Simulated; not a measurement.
# CaAl₂SiO₆: do the settings matter for the field gradients?

This input was run with an electronic-structure code:

```yaml
crystal:
  lattice:
    - [9.7124152079, 0.0, 0.0]
    - [0.0, 8.759446, 0.0]
    - [-1.3889734527, 0.0, 5.1456457342]
  atoms:
    - { symbol: Ca, position: [0.767733, 0.937807, 0.515487] }
    - { symbol: Ca, position: [0.232267, 0.437807, 0.984513] }
    - { symbol: Ca, position: [0.767733, 0.562193, 0.015487] }
    - { symbol: Ca, position: [0.232267, 0.062193, 0.484513] }
    - { symbol: Al, position: [0.037798, 0.152847, 0.832231] }
    - { symbol: Al, position: [0.962202, 0.652847, 0.667769] }
    - { symbol: Al, position: [0.962202, 0.847153, 0.167769] }
    - { symbol: Al, position: [0.037798, 0.347153, 0.332231] }
    - { symbol: Al, position: [0.756581, 0.341251, 0.516673] }
    - { symbol: Al, position: [0.243419, 0.841251, 0.983327] }
    - { symbol: Al, position: [0.756581, 0.158749, 0.016673] }
    - { symbol: Al, position: [0.243419, 0.658749, 0.483327] }
    - { symbol: Si, position: [0.536357, 0.65372, 0.315413] }
    - { symbol: Si, position: [0.463643, 0.15372, 0.184587] }
    - { symbol: Si, position: [0.463643, 0.34628, 0.684587] }
    - { symbol: Si, position: [0.536357, 0.84628, 0.815413] }
    - { symbol: O, position: [0.846335, 0.169836, 0.738185] }
    - { symbol: O, position: [0.117376, 0.977676, 0.79392] }
    - { symbol: O, position: [0.114047, 0.226258, 0.140594] }
    - { symbol: O, position: [0.361582, 0.665575, 0.22836] }
    - { symbol: O, position: [0.614707, 0.490785, 0.319539] }
    - { symbol: O, position: [0.595557, 0.741527, 0.600466] }
    - { symbol: O, position: [0.638418, 0.165575, 0.27164] }
    - { symbol: O, position: [0.385293, 0.990785, 0.180461] }
    - { symbol: O, position: [0.404443, 0.241527, 0.899534] }
    - { symbol: O, position: [0.153665, 0.669836, 0.761815] }
    - { symbol: O, position: [0.882624, 0.477676, 0.70608] }
    - { symbol: O, position: [0.885953, 0.726258, 0.359406] }
    - { symbol: O, position: [0.638418, 0.334425, 0.77164] }
    - { symbol: O, position: [0.385293, 0.509215, 0.680461] }
    - { symbol: O, position: [0.404443, 0.258473, 0.399534] }
    - { symbol: O, position: [0.153665, 0.830164, 0.261815] }
    - { symbol: O, position: [0.882624, 0.022324, 0.20608] }
    - { symbol: O, position: [0.885953, 0.773742, 0.859406] }
    - { symbol: O, position: [0.846335, 0.330164, 0.238185] }
    - { symbol: O, position: [0.117376, 0.522324, 0.29392] }
    - { symbol: O, position: [0.114047, 0.273742, 0.640594] }
    - { symbol: O, position: [0.361582, 0.834425, 0.72836] }
    - { symbol: O, position: [0.614707, 0.009215, 0.819539] }
    - { symbol: O, position: [0.595557, 0.758473, 0.100466] }
kpoints:
  mp_grid: { grid: [3, 3, 4] }
scf:
  occupations: { method: tetrahedron_uncorrected }
  n_extra_bands: 1
hamiltonian:
  xc: pbe
  pseudopotentials: { kind: paw }
output:
  forces: true
  stress: true
  populations: true
  efg:
    quadrupole_moments_barn: { Ca: -0.0408, Al: 0.1466, O: -0.02558 }
    contact_densities: true
```

It converged. Of its output the block on the nuclei alone is shown, without the SCF iterations, energies, forces and stress (one atom of each set):

```
--- PAW observables at the nuclei: V_zz in 10²¹ V/m², potentials from the cell's mean, atoms counted from 1 ---
  atom   1  Ca V_zz =    +4.314253   η = 0.2774   by run symmetry: allowed   C_q = -4.2562 MHz
            electrostatic potential = -2215.883438 V   contact ρ = 41252.875407 e/Å³
  atom   5  Al V_zz =    -0.998928   η = 0.9933   by run symmetry: allowed   C_q = -3.5410 MHz
            electrostatic potential = -1230.691491 V   contact ρ = 10080.422696 e/Å³
  atom   9  Al V_zz =    +0.875169   η = 0.3987   by run symmetry: allowed   C_q = +3.1023 MHz
            electrostatic potential = -1228.454719 V   contact ρ = 10078.037765 e/Å³
  atom  13  Si V_zz =    -4.048941   η = 0.3027   by run symmetry: allowed
            electrostatic potential = -1357.850862 V   contact ρ = 12802.415772 e/Å³
  atom  17  O  V_zz =    -3.966769   η = 0.2145   by run symmetry: allowed   C_q = +2.4535 MHz
            electrostatic potential = -623.177550 V   contact ρ = 2154.758949 e/Å³
  atom  18  O  V_zz =    +4.570157   η = 0.4258   by run symmetry: allowed   C_q = -2.8267 MHz
            electrostatic potential = -624.036322 V   contact ρ = 2154.978819 e/Å³
  atom  19  O  V_zz =    +2.024596   η = 0.8629   by run symmetry: allowed   C_q = -1.2523 MHz
            electrostatic potential = -623.874512 V   contact ρ = 2154.743641 e/Å³
  atom  20  O  V_zz =    +5.432850   η = 0.6491   by run symmetry: allowed   C_q = -3.3603 MHz
            electrostatic potential = -622.423453 V   contact ρ = 2155.304726 e/Å³
  atom  21  O  V_zz =    +7.292693   η = 0.1158   by run symmetry: allowed   C_q = -4.5107 MHz
            electrostatic potential = -622.936353 V   contact ρ = 2155.302032 e/Å³
  atom  22  O  V_zz =    +9.009796   η = 0.0513   by run symmetry: allowed   C_q = -5.5728 MHz
            electrostatic potential = -621.797123 V   contact ρ = 2154.154332 e/Å³
```

Question: Can these gradients be trusted, and how do they compare with a run on standard settings?

Answer: They agree with the standard run. Against the standard input the change is `scf.n_extra_bands`: not typed → 1; `scf.occupations.width`: 0.02 → not typed; `scf.occupations.method`: fermi_dirac → tetrahedron_uncorrected. A site carries the number of its first atom; V_zz in 10²¹ V/m².

```tsv
site	V_zz standard	η standard	V_zz here	η here
Ca	4.31	0.28	4.31	0.28
Al5	-1.00	0.99	-1.00	0.99
Al9	0.88	0.40	0.88	0.40
Si	-4.05	0.30	-4.05	0.30
O17	-3.97	0.21	-3.97	0.21
O18	4.57	0.43	4.57	0.43
O19	2.02	0.86	2.02	0.86
O20	5.43	0.65	5.43	0.65
O21	7.29	0.12	7.29	0.12
O22	9.01	0.05	9.01	0.05
```

All printed values agree. The gap of 4.3 eV is far wider than the smearing, so the levels stay full or empty whatever the smearing's form; with a small gap this would fail. SCF iterations: 8 and 8. New warnings: band table not solved further.

Of two timed runs behind this (inputs of 40 atoms), the shorter took 69 s of wall time and the longer 1.8 min, on one thread of Intel Xeon Platinum 8259CL (Skylake/Cascade Lake). Launch command: `dft run input.yaml --threads 1 --pin off --max-ram 3072MiB --backend cpu --events-out ev --progress --plain --runs-dir out`. The hosts were shared with other jobs. The program was a development build.
